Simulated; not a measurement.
# Which way does SiS2 + CuSe2 ⇌ SiSe2 + CuS2 run?

Plane-wave DFT with scalar-relativistic PAW potentials, cutoff 420 eV, Γ-centred meshes chosen by cell and gap, Gaussian smearing with energies taken to zero width. Every cell was relaxed (cell and atoms) in a run of its own, within the symmetry of its start. Functional: PBE.

Total energies hold large constants for each element; a whole number of eV per atom of each element is taken off below, which cancels in a balanced reaction.

| compound | lowest structure computed | structures tried | V (Å³/atom) | gap on mesh (eV) | E (eV per formula unit, common shift removed) |
| --- | --- | --- | --- | --- | --- |
| SiS2 | Ibam | 5 | 32.91 | 3.09 | -1.9766 |
| CuSe2 | Pnnm | 7 | 20.00 | 0.00 | -0.5944 |
| SiSe2 | Ibam | 6 | 36.79 | 2.26 | -1.3455 |
| CuS2 | Pa-3 | 4 | 16.44 | 0.00 | -0.5888 |

Work out the reaction energy at 0 K.

ΔE = E(SiSe2) + E(CuS2) − E(SiS2) − E(CuSe2) = 0.637 eV, or 61 kJ per mole of reaction (106 meV/atom). The left side is lower: Si takes S and Cu takes Se. All four are computed as solids; where they are solids at ordinary conditions entropy changes little. A lower structure that wasn't tried would shift the value, and mixed crystals may lie lower than either side.

Each cell of SiS2, SiSe2 holds chains, and where no dispersion correction was added their binding is poorly described.

Run times: 4 timed runs behind this (PBE cell relaxation; inputs of 6 to 12 atoms) needed 7.8 s to 9.5 min of wall time each, on 1 to 4 threads of Arm Neoverse V1. Launch command of the longest: `dft run input.yaml --threads 1 --pin off --max-ram 2560MiB --backend cpu --events-out ev --progress --plain --runs-dir out`. The hosts were shared, so the times are rough. The program was a development build.
